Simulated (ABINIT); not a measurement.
# BaO (Fm-3m) in ABINIT: notebook

Aim: see how the results for BaO move with the level of theory and the settings. Levels: PBE, LDA, PBEsol, r2SCAN. Tasks: band structure.

All numbers are computed with ABINIT 10.8.3 (patched build); they aren't measurements. Logs are shortened: lines on timing, memory, paths and dates and some standing lists are left out, and cuts for length are marked. The log counts tension as positive stress, the text compression.

### Step 1. The structure

Symmetry: Fm-3m, No. 225, cubic system. Conventional cell: a = 5.500 Å, b = 5.500 Å, c = 5.500 Å, α = 90.00°, β = 90.00°, γ = 90.00°. Ba (site symmetry m-3m) is surrounded by 6 O at 2.75 Å. Around O (site symmetry m-3m) lie 6 Ba at 2.75 Å.

### Step 2. Band structure, PBE

File run.abi:

```
# Datasets: ground state, then fixed potential
ndtset 2

# Pseudopotentials
pp_dirpath "./"
pseudos "Ba.GGA_PBE-JTH.xml, O.GGA_PBE-JTH.xml"

# Structure
acell 7.3493098652 7.3493098652 7.3493098652
rprim
     0.0000000000     0.7071067812     0.7071067812
     0.7071067812     0.0000000000     0.7071067812
     0.7071067812     0.7071067812     0.0000000000
ntypat 2
znucl 56 8
natom 2
typat 1 2
xred
     0.0000000000     0.0000000000     0.0000000000
     0.5000000000     0.5000000000     0.5000000000

# Plane-wave basis
ecut 23.0
pawecutdg 45.0
pawxcdev 0

# Exchange and correlation
ixc 11

# Bands and occupations
occopt 3
tsmear 0.05 eV

# SCF cycle
nstep 100

# Output
iomode 3
prtwf 0
prteig 0
prtebands 0
enunit 1
prtden1 1

# Dataset 1
kptopt1 1
ngkpt1 8 8 8
nshiftk1 1
shiftk1 0.0 0.0 0.0
nband1 12
tolvrs1 1.0e-9

# Dataset 2: bands along G-X-W-K-G-L-U-W-L-K
iscf2 -2
getden2 1
nband2 18
nbdbuf2 4
tolwfr2 1.0e-11
kptopt2 -9
ndivsm2 8
prteig2 1
kptbounds2
     0.0000000000     0.0000000000     0.0000000000
     0.5000000000     0.0000000000     0.5000000000
     0.5000000000     0.2500000000     0.7500000000
     0.3750000000     0.3750000000     0.7500000000
     0.0000000000     0.0000000000     0.0000000000
     0.5000000000     0.5000000000     0.5000000000
     0.6250000000     0.2500000000     0.6250000000
     0.5000000000     0.2500000000     0.7500000000
     0.5000000000     0.5000000000     0.5000000000
     0.3750000000     0.3750000000     0.7500000000
```

Potentials or basis: JTH PAW PBE v2.0.

On the command line:

```console
abinit run.abi > log 2>&1
```

run.abo:

```text
.Version 10.8.3 of ABINIT
 DATASET    1 : space group Fm -3 m (#225); Bravais cF (face-center cubic)
================================================================================
 Values of the parameters that define the memory need for DATASET  1.
     intxc =       0    ionmov =       0      iscf =      17    lmnmax =      18
     lnmax =       6     mgfft =      32  mpssoang =       3    mqgrid =    3001
     natom =       2  nloc_mem =       2    nspden =       1   nspinor =       1
    nsppol =       1      nsym =      48    n1xccc =       1    ntypat =       2
    occopt =       3   xclevel =       2
       mpw =        1490          nfft =       32768          nkpt =          29
 PAW method is used; the additional fine FFT grid is defined by:
   mgfftf=        48    nfftf =    110592
================================================================================
================================================================================

 DATASET    2 : space group Fm -3 m (#225); Bravais cF (face-center cubic)
================================================================================
 Values of the parameters that define the memory need for DATASET  2.
     intxc =       0    ionmov =       0      iscf =      -2    lmnmax =      18
     lnmax =       6     mgfft =      32  mpssoang =       3    mqgrid =    3001
     natom =       2  nloc_mem =       2    nspden =       1   nspinor =       1
    nsppol =       1      nsym =      48    n1xccc =       1    ntypat =       2
    occopt =       3   xclevel =       2
       mpw =        1496          nfft =       32768          nkpt =         139
 PAW method is used; the additional fine FFT grid is defined by:
   mgfftf=        48    nfftf =    110592
================================================================================
================================================================================

--------------------------------------------------------------------------------
------------- Echo of variables that govern the present computation ------------
--------------------------------------------------------------------------------
 -outvars: echo values of preprocessed input variables --------
            acell      7.3493098652E+00  7.3493098652E+00  7.3493098652E+00 Bohr
              amu      1.37327000E+02  1.59994000E+01
             ecut      2.30000000E+01 Hartree
           enunit           1
           getden1          0
           getden2          1
             iscf1         17
             iscf2         -2
                       outvar_i_n : Printing only first  50 k-points.
              ixc          11
           jdtset        1    2
                       outvar_i_n : Printing only first  50 k-points.
           kptopt1          1
           kptopt2         -9
         kptrlatt        8    0    0      0    8    0      0    0    8
          kptrlen1     5.87944789E+01
          kptrlen2     3.00000000E+01
            natom           2
            nband1         12
            nband2         18
           nbdbuf1          0
           nbdbuf2          4
           ndtset           2
           ndivsm1          0
           ndivsm2          8
            ngfft          32      32      32
          ngfftdg          48      48      48
             nkpt1         29
             nkpt2        139
            nstep         100
             nsym          48
           ntypat           2
           occopt           3
        pawecutdg      4.50000000E+01 Hartree
         pawxcdev           0
        prtebands           0
           prteig1          0
           prteig2          1
            prtwf           0
            rprim      0.0000000000E+00  7.0710678120E-01  7.0710678120E-01
                       7.0710678120E-01  0.0000000000E+00  7.0710678120E-01
                       7.0710678120E-01  7.0710678120E-01  0.0000000000E+00
           shiftk1     0.00000000E+00  0.00000000E+00  0.00000000E+00
           shiftk2     5.00000000E-01  5.00000000E-01  5.00000000E-01
          spgroup         225
           tolvrs1     1.00000000E-09
           tolvrs2     0.00000000E+00
           tolwfr1     0.00000000E+00
           tolwfr2     1.00000000E-11
           tsmear      1.83746611E-03 Hartree
            typat      1  2
           useylm           1
                       outvars : Printing only first  50 k-points.
           xangst      0.0000000000E+00  0.0000000000E+00  0.0000000000E+00
                       2.7499999982E+00  2.7499999982E+00  2.7499999982E+00
            xcart      0.0000000000E+00  0.0000000000E+00  0.0000000000E+00
                       5.1967468428E+00  5.1967468428E+00  5.1967468428E+00
             xred      0.0000000000E+00  0.0000000000E+00  0.0000000000E+00
                       5.0000000000E-01  5.0000000000E-01  5.0000000000E-01
            znucl       56.00000    8.00000

================================================================================

 chkinp: Checking input parameters for consistency, jdtset=   1.

 chkinp: Checking input parameters for consistency, jdtset=   2.
[... 219 lines left out ...]
 R(1)=  0.0000000  5.1967468  5.1967468  G(1)= -0.0962140  0.0962140  0.0962140
 R(2)=  5.1967468  0.0000000  5.1967468  G(2)=  0.0962140 -0.0962140  0.0962140
 R(3)=  5.1967468  5.1967468  0.0000000  G(3)=  0.0962140  0.0962140 -0.0962140
 Unit cell volume ucvol=  2.8068854E+02 bohr^3
 Angles (23,13,12)=  6.00000000E+01  6.00000000E+01  6.00000000E+01 degrees

 Coarse grid specifications (used for wave-functions):

 getcut: wavevector=  0.0000  0.0000  0.0000  ngfft=  32  32  32
         ecut(hartree)=     23.000   => boxcut(ratio)=   2.01685

 Fine grid specifications (used for densities):

 getcut: wavevector=  0.0000  0.0000  0.0000  ngfft=  48  48  48
         ecut(hartree)=     45.000   => boxcut(ratio)=   2.16283
--------------------------------------------------------------------------------

================================================================================
 Non-SCF case, kpt    1 (  0.00000  0.00000  0.00000), residuals and eigenvalues=
  1.53E-12  7.25E-12  2.59E-12  3.58E-12  1.38E-12  4.12E-12  3.71E-12  8.45E-12
  7.58E-12  1.12E-12  2.16E-12  2.25E-12  2.39E-12  8.55E-12  5.16E-13  4.44E-11
  5.00E-10  3.00E-08
 -8.5691E-01 -4.5902E-01 -2.8601E-01 -2.8601E-01 -2.8601E-01  8.0141E-02
  8.0141E-02  8.0141E-02  2.2891E-01  2.6721E-01  2.6721E-01  2.6721E-01
  3.5244E-01  3.5244E-01  4.5759E-01  7.9241E-01  7.9241E-01  7.9241E-01
 Non-SCF case, kpt    2 (  0.02174  0.00000  0.02174), residuals and eigenvalues=
  3.26E-12  3.10E-12  6.34E-12  7.01E-12  1.54E-12  8.91E-12  1.32E-12  3.67E-12
  3.64E-12  2.88E-12  2.14E-12  5.92E-12  7.93E-12  5.93E-12  9.31E-13  2.67E-09
  3.47E-09  1.95E-08
[... 948 lines left out ...]
 Non-SCF case, kpt  138 (  0.38393  0.38393  0.73214), residuals and eigenvalues=
  3.20E-12  1.78E-12  4.05E-12  5.49E-12  5.55E-12  6.16E-13  6.16E-12  8.16E-12
  2.10E-12  1.71E-12  7.17E-12  5.53E-12  5.51E-12  2.50E-12  3.05E-11  5.23E-08
  4.21E-09  2.04E-06
 -8.4403E-01 -4.7529E-01 -3.3305E-01 -3.0313E-01 -3.0166E-01  5.5974E-02
  6.3271E-02  8.8060E-02  2.2687E-01  3.3147E-01  3.6011E-01  4.0902E-01
  4.5186E-01  5.2739E-01  5.8915E-01  6.6539E-01  6.6833E-01  7.3955E-01
 Non-SCF case, kpt  139 (  0.37500  0.37500  0.75000), residuals and eigenvalues=
  3.09E-12  5.31E-12  3.29E-12  1.46E-12  1.08E-12  3.15E-12  2.61E-12  3.62E-12
  5.97E-12  6.85E-13  5.23E-12  6.14E-12  5.88E-12  7.40E-12  3.41E-11  1.45E-08
  3.52E-08  1.18E-06
 -8.4394E-01 -4.7437E-01 -3.3465E-01 -3.0385E-01 -3.0252E-01  5.8929E-02
  6.5756E-02  8.9411E-02  2.1980E-01  3.3796E-01  3.5611E-01  4.1475E-01
  4.4929E-01  5.3025E-01  5.8346E-01  6.6628E-01  6.6658E-01  7.3324E-01

--- !ResultsGS
iteration_state: {dtset: 2, }
comment   : Summary of ground state results
lattice_vectors:
- [  0.0000000,   5.1967468,   5.1967468, ]
- [  5.1967468,   0.0000000,   5.1967468, ]
- [  5.1967468,   5.1967468,   0.0000000, ]
lattice_lengths: [   7.34931,    7.34931,    7.34931, ]
lattice_angles: [ 60.000,  60.000,  60.000, ] # degrees, (23, 13, 12)
lattice_volume:   2.8068854E+02
convergence: {deltae:  0.000E+00, res2:  0.000E+00, residm:  9.953E-12, diffor:  0.000E+00, }
etotal    :  -4.20812381E+01
entropy   :   0.00000000E+00
fermie    :   1.31102407E-01
cartesian_stress_tensor: null
pressure_GPa: null
xred      :
- [  0.0000E+00,   0.0000E+00,   0.0000E+00, Ba]
- [  5.0000E-01,   5.0000E-01,   5.0000E-01,  O]
cartesian_forces: null
force_length_stats: {min: null, max: null, mean: null, }
...

 Integrated electronic density in atomic spheres:
 ------------------------------------------------
 Atom  Sphere_radius  Integrated_density
    1        2.31519          6.54198331
    2        1.41465          4.50850545

================================================================================

 ----iterations are completed or convergence reached----

 Mean square residual over all n,k,spin=   36.581E-13; max=  99.533E-13
 reduced coordinates (array xred) for    2 atoms
       0.000000000000      0.000000000000      0.000000000000
       0.500000000000      0.500000000000      0.500000000000

 cartesian coordinates (angstrom) at end:
    1      0.00000000000000     0.00000000000000     0.00000000000000
    2      2.74999999818840     2.74999999818840     2.74999999818840
 length scales=  7.349309865200  7.349309865200  7.349309865200 bohr
              =  3.889087293890  3.889087293890  3.889087293890 angstroms
 Eigenvalues (   eV  ) for nkpt= 139  k points:
 kpt#   1, nband= 18, wtk=  1.00000, kpt=  0.0000  0.0000  0.0000 (reduced coord)
 -23.31783  -12.49069   -7.78284   -7.78284   -7.78284    2.18074    2.18074    2.18074
   6.22889    7.27127    7.27127    7.27127    9.59028    9.59028   12.45163   21.56254
  21.56254   21.56254
 kpt#   2, nband= 18, wtk=  1.00000, kpt=  0.0217  0.0000  0.0217 (reduced coord)
 -23.31618  -12.49552   -7.78593   -7.78593   -7.77998    2.14947    2.17963    2.17963
   6.25787    7.24578    7.29182    7.29182    9.59701    9.61854   12.49475   21.54381
  21.55865   21.55865
 kpt#   3, nband= 18, wtk=  1.00000, kpt=  0.0435  0.0000  0.0435 (reduced coord)
 -23.31125  -12.50966   -7.79511   -7.79511   -7.77211    2.06110    2.17649    2.17649
   6.34007    7.17191    7.35306    7.35306    9.61715    9.70221   12.62149   21.48991
  21.54637   21.54637
 kpt#   4, nband= 18, wtk=  1.00000, kpt=  0.0652  0.0000  0.0652 (reduced coord)
 -23.30313  -12.53217   -7.81019   -7.81019   -7.76127    1.92975    2.17192    2.17192
   6.46360    7.05659    7.45386    7.45386    9.65059    9.83780   12.82489   21.40746
  21.52379   21.52379
 kpt#   5, nband= 18, wtk=  1.00000, kpt=  0.0870  0.0000  0.0870 (reduced coord)
[... 525 lines left out ...]
   6.59281    8.70983   10.07601   10.78152   12.47342   14.29969   15.85483   17.88864
  18.28175   20.96345
 kpt# 137, nband= 18, wtk=  1.00000, kpt=  0.3929  0.3929  0.7143 (reduced coord)
 -22.97130  -12.96304   -8.99901   -8.22621   -8.18200    1.43949    1.65094    2.32579
   6.37861    8.85467    9.92789   10.95666   12.38079   14.31153   16.01001   18.08400
  18.17419   20.50833
 kpt# 138, nband= 18, wtk=  1.00000, kpt=  0.3839  0.3839  0.7321 (reduced coord)
 -22.96723  -12.93340   -9.06278   -8.24872   -8.20847    1.52314    1.72169    2.39622
   6.17339    9.01964    9.79905   11.12990   12.29561   14.35096   16.03159   18.10624
  18.18618   20.12409
 kpt# 139, nband= 18, wtk=  1.00000, kpt=  0.3750  0.3750  0.7500 (reduced coord)
 -22.96482  -12.90813   -9.10633   -8.26811   -8.23187    1.60354    1.78930    2.43299
   5.98104    9.19642    9.69029   11.28579   12.22570   14.42890   15.87683   18.13031
  18.13860   19.95237

== END DATASET(S) ==============================================================
================================================================================

 -outvars: echo values of variables after computation  --------
            acell      7.3493098652E+00  7.3493098652E+00  7.3493098652E+00 Bohr
           etotal1    -4.2081238073E+01
            fcart1    -0.0000000000E+00 -0.0000000000E+00 -0.0000000000E+00
                      -0.0000000000E+00 -0.0000000000E+00 -0.0000000000E+00
            rprim      0.0000000000E+00  7.0710678120E-01  7.0710678120E-01
                       7.0710678120E-01  0.0000000000E+00  7.0710678120E-01
                       7.0710678120E-01  7.0710678120E-01  0.0000000000E+00
           strten1    -1.4972850138E-04 -1.4972850138E-04 -1.4972850138E-04
                       0.0000000000E+00  0.0000000000E+00  0.0000000000E+00
           xangst      0.0000000000E+00  0.0000000000E+00  0.0000000000E+00
                       2.7499999982E+00  2.7499999982E+00  2.7499999982E+00
             xred      0.0000000000E+00  0.0000000000E+00  0.0000000000E+00
                       5.0000000000E-01  5.0000000000E-01  5.0000000000E-01
 Calculation completed.
```

Wall time 59 s (1 thread of Arm Neoverse V1, shared host); peak memory 0.16 GiB.

Results:

```
Free energy                                           : -1145.0888 eV
Pressure                                              : 4.4 GPa
Band gap on the k mesh                                : 1.92 eV, direct
Band gap along the path                               : 1.92 eV, direct
Valence electrons inside the program's atomic spheres : Ba 6.54; O 4.51
```

Levels at the corners of the path, in eV from the valence-band top:
| point | band 6 | band 7 | band 8 | band 9 | band 10 | band 11 |
| --- | --- | --- | --- | --- | --- | --- |
| Γ | -0.41 | -0.41 | -0.41 | 3.64 | 4.68 | 4.68 |
| X | -0.19 | -0.19 | 0.00 | 1.92 | 6.07 | 9.00 |
| W | -1.41 | -0.22 | -0.22 | 4.61 | 4.61 | 6.94 |
| K | -0.98 | -0.80 | -0.15 | 3.39 | 6.61 | 7.10 |
| Γ | -0.41 | -0.41 | -0.41 | 3.64 | 4.68 | 4.68 |
| L | -2.07 | -1.57 | -1.57 | 4.96 | 7.23 | 7.23 |
| U | -0.98 | -0.80 | -0.15 | 3.39 | 6.61 | 7.10 |
| W | -1.41 | -0.22 | -0.22 | 4.61 | 4.61 | 6.94 |
| L | -2.07 | -1.57 | -1.57 | 4.96 | 7.23 | 7.23 |
| K | -0.98 | -0.80 | -0.15 | 3.39 | 6.61 | 7.10 |

Caveat: this set's barium file shifts pressures by 1.5 GPa and gaps by 0.1 eV against other sets; spin-orbit coupling is left out, which moves the levels of the heavy elements.

### Step 3. Band structure, LDA

Edit run.abi of step 2 so:

```diff
@@ -5,3 +5,3 @@
 pp_dirpath "./"
-pseudos "Ba.GGA_PBE-JTH.xml, O.GGA_PBE-JTH.xml"
+pseudos "Ba.LDA_PW-JTH.xml, O.LDA_PW-JTH.xml"
 
@@ -24,6 +24,5 @@
 pawecutdg 45.0
-pawxcdev 0
 
 # Exchange and correlation
-ixc 11
+ixc 7
```

Potentials or basis: JTH PAW LDA v2.0.

On the command line:

```console
abinit run.abi > log 2>&1
```

Wall time 56 s (1 thread of Arm Neoverse V1, shared host); peak memory 0.15 GiB.

The run converged. Its results:

```
Free energy                                           : -1149.3452 eV
Pressure                                              : -1.5 GPa
Band gap on the k mesh                                : 1.78 eV, direct
Band gap along the path                               : 1.78 eV, direct
Valence electrons inside the program's atomic spheres : Ba 6.53; O 4.48
```

Levels at the corners of the path, in eV from the valence-band top:
| point | band 5 | band 6 | band 7 | band 8 | band 9 | band 10 | band 11 | band 12 |
| --- | --- | --- | --- | --- | --- | --- | --- | --- |
| Γ | -10.23 | -0.42 | -0.42 | -0.42 | 3.41 | 4.62 | 4.62 | 4.62 |
| X | -10.87 | -0.20 | -0.20 | 0.00 | 1.78 | 6.05 | 9.05 | 9.25 |
| W | -10.29 | -1.45 | -0.23 | -0.23 | 4.50 | 4.50 | 6.95 | 9.93 |
| K | -10.70 | -1.02 | -0.81 | -0.16 | 3.28 | 6.51 | 7.11 | 8.74 |
| Γ | -10.23 | -0.42 | -0.42 | -0.42 | 3.41 | 4.62 | 4.62 | 4.62 |
| L | -10.36 | -2.15 | -1.60 | -1.60 | 4.87 | 7.22 | 7.22 | 8.03 |
| U | -10.70 | -1.02 | -0.81 | -0.16 | 3.28 | 6.51 | 7.11 | 8.74 |
| W | -10.29 | -1.45 | -0.23 | -0.23 | 4.50 | 4.50 | 6.95 | 9.93 |
| L | -10.36 | -2.15 | -1.60 | -1.60 | 4.87 | 7.22 | 7.22 | 8.03 |
| K | -10.70 | -1.02 | -0.81 | -0.16 | 3.28 | 6.51 | 7.11 | 8.74 |

Caveat: this set's barium file shifts pressures by 1.5 GPa and gaps by 0.1 eV against other sets; spin-orbit coupling is left out, which moves the levels of the heavy elements.

### Step 4. Band structure, PBEsol

Edit run.abi of step 3 so:

```diff
@@ -5,3 +5,3 @@
 pp_dirpath "./"
-pseudos "Ba.LDA_PW-JTH.xml, O.LDA_PW-JTH.xml"
+pseudos "Ba.GGA_PBE-JTH.xml, O.GGA_PBE-JTH.xml"
 
@@ -24,5 +24,6 @@
 pawecutdg 45.0
+pawxcdev 0
 
 # Exchange and correlation
-ixc 7
+ixc -116133
```

Potentials or basis: JTH PAW PBE v2.0.

On the command line:

```console
abinit run.abi > log 2>&1
```

Wall time 64 s (1 thread of Arm Neoverse V1, shared host); peak memory 0.16 GiB.

Results (log left out):

| Quantity | Value |
| --- | --- |
| Free energy | -1144.0383 eV |
| Pressure | 1.0 GPa |
| Band gap on the k mesh | 1.81 eV, direct |
| Band gap along the path | 1.81 eV, direct |
| Valence electrons inside the program's atomic spheres | Ba 6.53; O 4.49 |

Levels at the corners of the path, in eV from the valence-band top:
```csv
point,band 6,band 7,band 8,band 9,band 10,band 11
Γ,-0.42,-0.42,-0.42,3.47,4.64,4.64
X,-0.20,-0.20,0.00,1.81,6.03,9.01
W,-1.44,-0.23,-0.23,4.52,4.52,6.92
K,-1.01,-0.81,-0.16,3.30,6.53,7.08
Γ,-0.42,-0.42,-0.42,3.47,4.64,4.64
L,-2.13,-1.59,-1.59,4.89,7.22,7.22
U,-1.01,-0.81,-0.16,3.30,6.53,7.08
W,-1.44,-0.23,-0.23,4.52,4.52,6.92
L,-2.13,-1.59,-1.59,4.89,7.22,7.22
K,-1.01,-0.81,-0.16,3.30,6.53,7.08
```

Caveat: this set's barium file shifts pressures by 1.5 GPa and gaps by 0.1 eV against other sets; the PAW data sets were made with another functional, which shifts forces and pressure a little; spin-orbit coupling is left out, which moves the levels of the heavy elements.

(Part 1 of 2 ends here.)
